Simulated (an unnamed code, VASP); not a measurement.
# One calculation of Fe, two programs

INCAR

```
SYSTEM = Fe
PREC     = Accurate       ! precision mode
ENCUT    = 520            ! plane-wave cutoff, eV
EDIFF    = 1E-7           ! SCF threshold, eV
ISMEAR   = -1             ! smearing method
SIGMA    = 0.08           ! smearing width, eV
LREAL    = .FALSE.        ! projectors in reciprocal space
LASPH    = .TRUE.         ! aspherical terms in the spheres
NELM     = 100            ! most SCF steps
ALGO     = Normal         ! electronic algorithm
ISIF     = 2              ! what is computed and relaxed
LWAVE    = .FALSE.        ! write WAVECAR
LCHARG   = .FALSE.        ! write CHGCAR
GGA      = PE             ! functional
NBANDS   = 15             ! bands
```

The input KPOINTS:

```
Automatic mesh
0
G
  17 17 10
  0 0 0
```

The input POSCAR:

```
Fe
1.0
    2.3844669570      0.0000000000      0.0000000000
   -1.1922334785      2.0650089592      0.0000000000
    0.0000000000      0.0000000000      3.7635056374
Fe
2
Direct
    0.3333333333      0.6666666667      0.2500000000
    0.6666666667      0.3333333333      0.7500000000
```

Input for the unnamed code:

```yaml
crystal:
  lattice:
    - [2.384466957, 0.0, 0.0]
    - [-1.1922334785, 2.0650089592, 0.0]
    - [0.0, 0.0, 3.7635056374]
  atoms:
    - { symbol: Fe, position: [0.3333333333, 0.6666666667, 0.25] }
    - { symbol: Fe, position: [0.6666666667, 0.3333333333, 0.75] }
kpoints:
  mp_grid: { grid: [17, 17, 10] }
  band_path:
    path:
      - [0.0, 0.0, 0.0]
      - [0.5, 0.0, 0.0]
      - [0.3333333333, 0.3333333333, 0.0]
      - [0.0, 0.0, 0.0]
      - [0.0, 0.0, 0.5]
      - [0.5, 0.0, 0.5]
      - [0.3333333333, 0.3333333333, 0.5]
      - [0.0, 0.0, 0.5]
      - [0.5, 0.0, 0.5]
    npoints: 5
scf:
  occupations: { method: fermi_dirac, width: 0.08 }
hamiltonian:
  xc: pbe
  pseudopotentials: { kind: all_electron, lapw: { basis_error: 0.00025 } }
output:
  forces: true
  stress: true
  eigenvalues: true
```

Change from the starting cell: volume scaled by 0.94.

Alike in both runs: task single point; functional PBE; k mesh 17 × 17 × 10; occupations fermi-dirac, width 0.08 eV; no spin polarisation.

|  | VASP | unnamed code |
| --- | --- | --- |
| version | VASP 6.6.1 | unnamed code |
| potentials or method | VASP PAW PBE potentials, release 64 (Fe) | all-electron LAPW, scalar-relativistic |
| plane-wave cutoff (eV) | 520 | see its input |

|  | VASP | unnamed code | unnamed code less VASP |
| --- | --- | --- | --- |
| pressure (GPa) | 33.9 | 34.8 | +0.91 |
| largest component of the traceless stress (GPa) | 1.46 | 1.62 | +0.159 |

The unnamed code ran all-electron here, so the differences hold the error of VASP's frozen core and of both bases.

Caveats: so large a pressure means that the cell lies far from this level's equilibrium, or that cutoff or potentials fall short (VASP); the run has no spin polarisation. Spin polarisation is off, so any magnetic state and its effect on volume and gap are missing.

How long it took:

- unnamed code: 63 s of wall time on 1 thread of an Arm Neoverse V1, started by `dft run input.yaml --threads 1 --pin off --max-ram 3072MiB --backend cpu --events-out ev --progress --plain --runs-dir out`.

Each run was timed once on a shared host, so it is rough. A run may also have computed things that aren't shown. The unnamed code was a development build.
